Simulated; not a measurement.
**Epitaxial strain in BaAlSi: moduli and critical thickness**

The calculation used an electronic-structure code, DFT PBE, scalar-relativistic, plane waves, PAW. (420 eV cutoff, 12×12×8 k-mesh, Gaussian smearing of 0.10 eV, no spin polarisation)

The relaxed crystal:

```xyz
3
Lattice="4.3185 0.0000 0.0000 -2.1592 3.7399 0.0000 0.0000 0.0000 5.1672" Properties=species:S:1:pos:R:3 pbc="T T T"
Ba    0.0000    0.0000    0.0000
Al    2.1592    1.2466    2.5836
Si    0.0000    2.4933    2.5836
```

The a-b plane is strained alike in both directions, as on a substrate, while c and the atoms relax within the symmetry that the strain leaves. Stress is positive in compression; energies are free energies at the smearing used, per atom. In a metal the modulus and the response of c depend on the k mesh and the smearing, and in simple metals such as Al they can be off by tens of per cent.

```csv
strain (%),c (Å),σ in plane (GPa),ΔE (meV/atom)
-4.5,5.2987,7.52,54.03
-3.0,5.2548,4.67,23.00
-1.5,5.2107,2.17,5.50
+0.0,5.1672,0.00,0.00
+1.5,5.1224,-1.87,5.04
+3.0,5.0757,-3.44,19.16
+4.5,5.0266,-4.70,40.79
```

Get the biaxial modulus twice, from the stresses and from the energies of the innermost pair.

From stress: M = −Δσ/Δε = (2.17 − (-1.87)) / 0.030 = 135 GPa. Two in-plane directions each store σε/2, so the energy density is Mε²: M = (mean ΔE)/(V ε²) = 5.27 meV / (27.818 Å³ × 0.015²) × 0.16022 GPa Å³/meV = 135 GPa. The two agree.

How well does Mε², with M from the stresses, predict the outermost points?

47.4 meV predicted against 54.0 computed at -4.5 %; 47.4 meV predicted against 40.8 computed at +4.5 %. Compression costs more than stretching, the usual sign of bonds that stiffen as they shorten.

How does c respond, and up to what thickness can a film with 1 % or 2 % misfit stay coherent on a thick substrate?

c answers with ε_c = −0.57 ε. In an isotropic solid that ratio is 2ν/(1 − ν), so ν = r/(2 + r) = 0.22. A film of thickness h stores Mε²h per area, 13.5 mJ/m² per nm at 1 %. The Matthews–Blakeslee balance for pure edge misfit dislocations, h = b/(8πf(1 + ν)) × (ln(h/b) + 1), with b taken as the in-plane vector a = 4.32 Å, solved by iteration, gives 4.8 nm at f = 1 % and 1.6 nm at 2 %. This is an isotropic estimate in which the moduli cancel; the real Burgers vector, glide system, anisotropy and slow kinetics can shift it by a factor of a few, mostly upward.

Wall-clock times with 3 atoms in the input, where recorded: PBE single point, 14 s; PBE cell relaxation (6 runs), 36 to 46 s each. They ran on one thread (processor not recorded). Launch command of the longest: `dft run input.yaml --threads 1 --pin off --max-ram 1331MiB --backend cpu --events-out ev --progress --plain --runs-dir out`. Each time covers all that its run computed. The program was a development build.
